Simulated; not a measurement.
# PtSe2 (Sudovikovite) (P-3m1): equation of state

How stiff is PtSe2 (Sudovikovite) in PBE, and what volume does it want? The cell is scaled to several volumes.

Program: an electronic-structure code. These are calculated values, not measurements. Logs are shortened: lines on timing, memory, paths and dates and some standing lists are left out, and cuts for length are marked.

## Step 1: The structure

Symmetry: P-3m1, No. 164, trigonal system. Conventional cell: a = 3.724 Å, b = 3.724 Å, c = 5.062 Å, α = 90.00°, β = 90.00°, γ = 120.00°. Pt (site symmetry -3m) is surrounded by 6 Se at 2.49 Å. Around Se (site symmetry 3m) lie 3 Pt at 2.49 Å.

## Step 2: Single point, PBE, 19.05 Å³/atom (volume scaled by 0.94)

input.yaml reads:

```yaml
crystal:
  lattice:
    - [3.6479786689, 0.0, 0.0]
    - [-1.8239893344, 3.1592421997, 0.0]
    - [0.0, 0.0, 4.9586648823]
  atoms:
    - { symbol: Pt, position: [0.0, 0.0, 0.0] }
    - { symbol: Se, position: [0.6666666667, 0.3333333333, 0.75] }
    - { symbol: Se, position: [0.3333333333, 0.6666666667, 0.25] }
hamiltonian:
  xc: pbe
  pseudopotentials: { kind: paw }
kpoints:
  mp_grid: { grid: [8, 8, 5] }
scf:
  occupations: { method: fermi_dirac, width: 0.05 }
output:
  forces: true
  stress: true
  eigenvalues: true
```

Potentials or basis: built-in PAW.

Command:

```
$ dft run input.yaml --threads 2 --pin off --max-ram 5120MiB --backend cpu --events-out ev --progress --plain --runs-dir out
```

The program printed:

```text
Warning: RAYON_NUM_THREADS=2 ignored (pool sized by the plan → 2); use --threads N
Engine: dft, aarch64-unknown-linux-gnu
Pseudopotentials: kind: paw
Pseudopotential: Pt, paw, valence charge 18, recommended cutoff 420 eV (normal), Pt.paw
Pseudopotential: Se, paw, valence charge 16, recommended cutoff 420 eV (normal), Se.paw
Functional definition: PBE
  parameter kappa = 0.804
  parameter beta = 0.06672455060314922
  exchange = pbe_x(kappa = kappa, mu = beta*pi^2/3)
  correlation = pbe_c(beta = beta)
Crystal: 3 atoms, lattice volume = 57.148 Å³
Basis set: ecut = 420 eV, 1121 PW (Γ), exchange–correlation on 50×50×72 points (8 copies of the dense FFT grid, shifted against one another)
Bands: 30, of which v1, the nominal top of the filled ones, is band 25 counted from 1 (24 counted from 0)
Symmetry: 12 space group operations
Space group: P-3m1 (ITA 164), of the structure as read, at distance tolerance 3.9e-5 Å
k-points: 40 of 320
Non-local potential: Pt, projectors of the file, l = 0: 3, l = 1: 2, l = 2: 2, l = 3: 1
Non-local potential: Se, projectors of the file, l = 0: 2, l = 1: 2, l = 2: 3, l = 3: 1
PAW form: soft (Blöchl's): semilocal exchange-correlation on the pseudo side does not see the compensation charge
PAW one-centre angular grid: Pt, 590 points (default); XC on 64 Gauss nodes
PAW one-centre angular grid: Se, 590 points (default); XC on 64 Gauss nodes
Initial density: superposition of atomic densities (neutral atoms: chi_scale 0, normalization atom), corrected by the library's trained network
Initial wavefunctions: pseudopotential atomic-orbital guess
Functional: x = pbe(κ = 0.804, μ = 0.2195149727645171), c = pbe(β = 0.06672455060314922)
SCF iter   1: F=—  HF=-23461.976592 eV  |F-HF|=—  |Δ(HF+E_count)|=         —  Δρ=3.16e-3  dr2=4.02e-3  ethr=1.77e-3  ⟨swp⟩=5.9  Hψ=4718  notcnv=0
preconditioner: auto → LDOS  [metal: Δε(μ)=0.069 eV  Ē_g=10.625 eV  σ=0.050 eV  W_gap=0.31  n_scr=22 (ndim 8)  ℏωp=23.0 eV  f_vac=0.028  D(μ)=0.61/eV (n_scr^D=2)  β→1.0]
SCF iter   2: F=—  HF=-23461.978141 eV  |F-HF|=—  |Δ(HF+E_count)|=   1.55e-3  Δρ=1.52e-3  dr2=1.78e-3  ethr=8.05e-6  ⟨swp⟩=2.0  Hψ=2192  notcnv=0  defer=2
SCF iter   3: F=—  HF=-23461.977730 eV  |F-HF|=—  |Δ(HF+E_count)|=   4.11e-4  Δρ=3.20e-4  dr2=5.93e-5  ethr=3.55e-6  ⟨swp⟩=2.0  Hψ=1580  notcnv=0  defer=2
SCF iter   4: F=—  HF=-23461.977719 eV  |F-HF|=—  |Δ(HF+E_count)|=   1.13e-5  Δρ=4.84e-5  dr2=1.44e-6  ethr=1.19e-7  ⟨swp⟩=2.0  Hψ=1935  notcnv=0  defer=2
SCF iter   5: F=—  HF=-23461.977720 eV  |F-HF|=—  |Δ(HF+E_count)|=   5.58e-7  Δρ=1.50e-5  dr2=2.91e-7  ethr=2.88e-9  ⟨swp⟩=2.0  Hψ=1656  notcnv=0  defer=2
SCF iter   6: F=-23461.977720 eV  HF=-23461.977720 eV  |F-HF|=3.97e-9  |Δ(HF+E_count)|=   2.80e-8  Δρ=3.54e-6  dr2=5.26e-9  ethr=2.00e-10  ⟨swp⟩=5.3  Hψ=5027  notcnv=0
SCF 1 converged in 6 iterations: F = -23461.977720 eV  dr2 = 5.26e-9
SCF converged after 6 iterations
Free energy (F): -23461.977720 eV
Harris-Foulkes:  -23461.977720 eV  (|F-HF|=3.97e-9)
Internal energy: -23461.972274 eV  (E = F + TS)
E sigma→0 (E₀):  -23461.974997 eV
Entropy (-TS):   -0.005446 eV (-1.815 meV/atom)
Fermi energy:    14.701473 eV
--- Per-component energies (eV) ---
  E_band       = -905.843077
  E_kinetic    = 881.480156
  E_local      = -6598.653550  (includes V_loc(G=0)·N_el)
  E_nonlocal   = -990.798678
  E_hartree    = 3079.406310
  E_xc         = -473.502257
  E_vxc        = -503.710715  (∫ρ·V_xc dr)
  E_paw        = -13277.808700  (= ΣΔE_a)
  E_vpaw       = 147.029956  (= ΣTr[D̂ρ^β])
  E_aug_tail   = -0.000972  (compensation charges beyond the density's cutoff)
  E_ewald      = -6082.094581
  E_smearing   = -0.005446  (= −TS)
  E_closure    = -0.000000  (closes the sum)
  Σ components = -23461.977720   (vs F -23461.977720, Δ=0.00e0)
--- Forces (eV/Å), atoms counted from 1 ---
  atom   1  Pt     0.00000000    -0.00000000     0.00000000
  atom   2  Se    -0.00000000     0.00000000    -1.47216139
  atom   3  Se     0.00000000    -0.00000000     1.47216139
  max |Σ_I F_I| component: 2.22e-16 eV/Å
--- Stress (GPa, compression-positive) ---
       19.556775       0.000000       0.000000
       -0.000000      19.556775       0.000000
        0.000000       0.000000      13.998461
  P = ⅓ Tr σ = 17.7040 GPa (177.040 kbar)
--- Band table (eV; the first three rows and the last of 40) ---
  k-point 0: bands = ["-85.2113", "-39.4869", "-39.4869", "-39.3899", "-34.0704", "-34.0704", "-34.0668", "-34.0668", "-34.0526", "-34.0526", "-34.0460", "-34.0460", "-34.0409", "-34.0405", "-1.6921", "1.5214", "6.8433", "7.5801", "7.5801", "10.1979", "10.1979", "11.8325", "13.4750", "13.4750", "15.0420", "16.1874", "16.1874", "18.0894", "19.3030", "21.8972"]
  k-point 1: bands = ["-85.2113", "-39.4869", "-39.4869", "-39.3899", "-34.0703", "-34.0703", "-34.0669", "-34.0669", "-34.0521", "-34.0521", "-34.0465", "-34.0465", "-34.0410", "-34.0404", "-1.5348", "1.1087", "7.4305", "7.5990", "7.5990", "10.1846", "10.1846", "11.7869", "13.2948", "13.2948", "14.2175", "16.5112", "16.5112", "18.3987", "20.1494", "21.7781"]
  k-point 2: bands = ["-85.2113", "-39.4869", "-39.4869", "-39.3899", "-34.0701", "-34.0701", "-34.0670", "-34.0670", "-34.0512", "-34.0512", "-34.0475", "-34.0475", "-34.0411", "-34.0403", "-1.1704", "0.4021", "7.6299", "7.6299", "8.5230", "10.1648", "10.1648", "11.5364", "13.0437", "13.0437", "13.1088", "17.0527", "17.0527", "19.1878", "21.2139", "21.4601"]
  k-point 39: bands = ["-85.2109", "-39.4984", "-39.4949", "-39.3889", "-34.0697", "-34.0692", "-34.0683", "-34.0671", "-34.0513", "-34.0493", "-34.0488", "-34.0483", "-34.0401", "-34.0400", "0.4972", "0.6609", "7.1340", "7.6683", "8.3220", "9.4035", "9.8114", "10.5010", "10.6406", "11.8312", "12.1236", "16.2111", "16.7893", "20.7291", "21.5893", "22.4606"]
```

Wall time 2 s (2 threads of Arm Neoverse V1, shared host); peak memory 0.36 GiB.

What came out:

```yaml
Free_energy: -23461.9777 eV
Pressure: 17.7 GPa
Largest_force: 1.472 eV/Å
Band_gap_on_the_k_mesh: none (metal or under the smearing width)
```

Caveat: forces of over 1 eV/Å show positions far from the minimum, so gaps and moduli don't describe the material at rest.

## Step 3: Single point, PBE, 19.45 Å³/atom (volume scaled by 0.96)

input.yaml, as its differences from that of step 2:

```diff
@@ -2,5 +2,5 @@
   lattice:
-    - [3.6479786689, 0.0, 0.0]
-    - [-1.8239893344, 3.1592421997, 0.0]
-    - [0.0, 0.0, 4.9586648823]
+    - [3.6736695059, 0.0, 0.0]
+    - [-1.836834753, 3.1814911172, 0.0]
+    - [0.0, 0.0, 4.9935862081]
   atoms:
```

Potentials or basis: built-in PAW.

Command:

```
$ dft run input.yaml --threads 2 --pin off --max-ram 5120MiB --backend cpu --events-out ev --progress --plain --runs-dir out
```

It took 2 s on 2 threads of Arm Neoverse V1, shared host; peak memory 0.36 GiB.

The run converged. Its results:

- Free energy: -23462.0972 eV
- Pressure: 13.8 GPa
- Largest force: 1.153 eV/Å
- Band gap on the k mesh: none (metal or under the smearing width)

Caveat: forces of over 1 eV/Å show positions far from the minimum, so gaps and moduli don't describe the material at rest.

## Step 4: Single point, PBE, 19.86 Å³/atom (volume scaled by 0.98)

input.yaml, as its differences from that of step 3:

```diff
@@ -2,5 +2,5 @@
   lattice:
-    - [3.6736695059, 0.0, 0.0]
-    - [-1.836834753, 3.1814911172, 0.0]
-    - [0.0, 0.0, 4.9935862081]
+    - [3.6990059583, 0.0, 0.0]
+    - [-1.8495029792, 3.2034331287, 0.0]
+    - [0.0, 0.0, 5.028025822]
   atoms:
```

Potentials or basis: built-in PAW.

Command:

```
$ dft run input.yaml --threads 2 --pin off --max-ram 5120MiB --backend cpu --events-out ev --progress --plain --runs-dir out
```

The program printed:

```text
Warning: RAYON_NUM_THREADS=2 ignored (pool sized by the plan → 2); use --threads N
[... 8 set-up lines as earlier in the session ...]
[... 50 lines left out ...]
  atom   3  Se     0.00000000     0.00000000     0.86026956
  max |Σ_I F_I| component: 1.16e-18 eV/Å
--- Stress (GPa, compression-positive) ---
       11.373380      -0.000000       0.000000
       -0.000000      11.373380      -0.000000
        0.000000      -0.000000       8.431079
  P = ⅓ Tr σ = 10.3926 GPa (103.926 kbar)
--- Band table (eV; the first three rows and the last of 40) ---
  k-point 0: bands = ["-85.9105", "-40.1705", "-40.1705", "-40.0754", "-34.8634", "-34.8634", "-34.8606", "-34.8606", "-34.8465", "-34.8465", "-34.8411", "-34.8411", "-34.8361", "-34.8359", "-2.1750", "0.7740", "6.3440", "7.0620", "7.0620", "9.5730", "9.5730", "11.0773", "12.6353", "12.6353", "14.1433", "15.2300", "15.2300", "17.2982", "18.0958", "21.0266"]
  k-point 1: bands = ["-85.9105", "-40.1705", "-40.1705", "-40.0754", "-34.8633", "-34.8633", "-34.8607", "-34.8607", "-34.8462", "-34.8462", "-34.8415", "-34.8415", "-34.8362", "-34.8358", "-2.0252", "0.4062", "6.8843", "7.0803", "7.0803", "9.5611", "9.5611", "11.0390", "12.4650", "12.4650", "13.3032", "15.5299", "15.5299", "17.6091", "18.9370", "20.8925"]
  k-point 2: bands = ["-85.9105", "-40.1705", "-40.1705", "-40.0754", "-34.8631", "-34.8631", "-34.8608", "-34.8608", "-34.8454", "-34.8454", "-34.8424", "-34.8424", "-34.8363", "-34.8357", "-1.6763", "-0.2423", "7.1105", "7.1105", "7.9162", "9.5433", "9.5433", "10.8099", "12.1861", "12.2272", "12.2272", "16.0239", "16.0239", "18.3516", "20.0355", "20.5757"]
  k-point 39: bands = ["-85.9103", "-40.1798", "-40.1770", "-40.0746", "-34.8628", "-34.8624", "-34.8618", "-34.8608", "-34.8454", "-34.8439", "-34.8435", "-34.8431", "-34.8355", "-34.8355", "-0.1447", "-0.0028", "6.6194", "7.1495", "7.7463", "8.7653", "9.1301", "9.8351", "9.9824", "11.0918", "11.3635", "15.2536", "15.7816", "19.6728", "20.6569", "21.5024"]
```

Wall time 2.1 s (2 threads of Arm Neoverse V1, shared host); peak memory 0.36 GiB.

What came out:

```yaml
Free_energy: -23462.1889 eV
Pressure: 10.4 GPa
Largest_force: 0.860 eV/Å
Band_gap_on_the_k_mesh: none (metal or under the smearing width)
```

## Step 5: Single point, PBE, 20.27 Å³/atom

input.yaml, as its differences from that of step 4:

```diff
@@ -2,5 +2,5 @@
   lattice:
-    - [3.6990059583, 0.0, 0.0]
-    - [-1.8495029792, 3.2034331287, 0.0]
-    - [0.0, 0.0, 5.028025822]
+    - [3.724, 0.0, 0.0]
+    - [-1.862, 3.2250786037, 0.0]
+    - [0.0, 0.0, 5.062]
   atoms:
```

Command:

```
$ dft run input.yaml --threads 2 --pin off --max-ram 5120MiB --backend cpu --events-out ev --progress --plain --runs-dir out
```

Run time: 2.1 s. Hardware: 2 threads of Arm Neoverse V1, shared host; peak memory 0.36 GiB.

Results (log left out):

| Quantity | Value |
| --- | --- |
| Free energy | -23462.2558 eV |
| Pressure | 7.3 GPa |
| Largest force | 0.592 eV/Å |
| Band gap on the k mesh | none (metal or under the smearing width) |

## Step 6: Single point, PBE, 20.67 Å³/atom (volume scaled by 1.02)

input.yaml, as its differences from that of step 5:

```diff
@@ -2,5 +2,5 @@
   lattice:
-    - [3.724, 0.0, 0.0]
-    - [-1.862, 3.2250786037, 0.0]
-    - [0.0, 0.0, 5.062]
+    - [3.7486629704, 0.0, 0.0]
+    - [-1.8743314852, 3.2464373626, 0.0]
+    - [0.0, 0.0, 5.0955241558]
   atoms:
@@ -20 +20,5 @@
   eigenvalues: true
+  write_density: true
+  write_potential: true
+  elf: true
+  volumetric_format: npy
```

Potentials or basis: built-in PAW.

Command:

```
$ dft run input.yaml --threads 2 --pin off --max-ram 5120MiB --backend cpu --events-out ev --progress --plain --runs-dir out
```

It took 2.9 s on 2 threads of Arm Neoverse V1, shared host; peak memory 0.38 GiB.

It converged, with:

```yaml
Free_energy: -23462.3006 eV
Pressure: 4.5 GPa
Largest_force: 0.346 eV/Å
Band_gap_on_the_k_mesh: none (metal or under the smearing width)
```

## Step 7: Single point, PBE, 21.08 Å³/atom (volume scaled by 1.04)

input.yaml, as its differences from that of step 6:

```diff
@@ -2,5 +2,5 @@
   lattice:
-    - [3.7486629704, 0.0, 0.0]
-    - [-1.8743314852, 3.2464373626, 0.0]
-    - [0.0, 0.0, 5.0955241558]
+    - [3.7730056198, 0.0, 0.0]
+    - [-1.8865028099, 3.2675187154, 0.0]
+    - [0.0, 0.0, 5.1286129021]
   atoms:
```

Command:

```
$ dft run input.yaml --threads 2 --pin off --max-ram 5120MiB --backend cpu --events-out ev --progress --plain --runs-dir out
```

It took 2.9 s on 2 threads of Arm Neoverse V1, shared host; peak memory 0.37 GiB.

Results (log left out):

| Item | Value |
| --- | --- |
| Free energy | -23462.3256 eV |
| Pressure | 2.1 GPa |
| Largest force | 0.120 eV/Å |
| Band gap on the k mesh | none (metal or under the smearing width) |

## Step 8: Single point, PBE, 21.48 Å³/atom (volume scaled by 1.06)

input.yaml, as its differences from that of step 7:

```diff
@@ -2,5 +2,5 @@
   lattice:
-    - [3.7730056198, 0.0, 0.0]
-    - [-1.8865028099, 3.2675187154, 0.0]
-    - [0.0, 0.0, 5.1286129021]
+    - [3.7970381507, 0.0, 0.0]
+    - [-1.8985190754, 3.2883314977, 0.0]
+    - [0.0, 0.0, 5.1612801071]
   atoms:
```

Command:

```
$ dft run input.yaml --threads 2 --pin off --max-ram 5120MiB --backend cpu --events-out ev --progress --plain --runs-dir out
```

Run time: 2.9 s. Hardware: 2 threads of Arm Neoverse V1, shared host; peak memory 0.38 GiB.

Results (log left out):

```
Free energy            : -23462.3329 eV
Pressure               : -0.1 GPa
Largest force          : 0.088 eV/Å
Band gap on the k mesh : none (metal or under the smearing width)
```

## Step 9: Equation of state, PBE

Potentials or basis: built-in PAW.

This step only gathers the single runs of the series.

Results:

```yaml
Equilibrium_volume: "21.46 Å³/atom (rough: see the caveat)"
Bulk_modulus_at_fixed_shape_and_positions: 111 GPa (rough)
```

Energy against volume, from the lowest point:
```tsv
volume (Å³/atom)	energy (meV/atom)
19.049	118.39
19.455	78.58
19.860	48.00
20.265	25.68
20.671	10.75
21.076	2.42
21.481	0.00
```

Caveat: the minimum lies near or beyond the end of the volumes run; the cell was scaled at fixed shape and fractional positions, which overstates the stiffness of a crystal with free parameters, most of all of layers and chains.
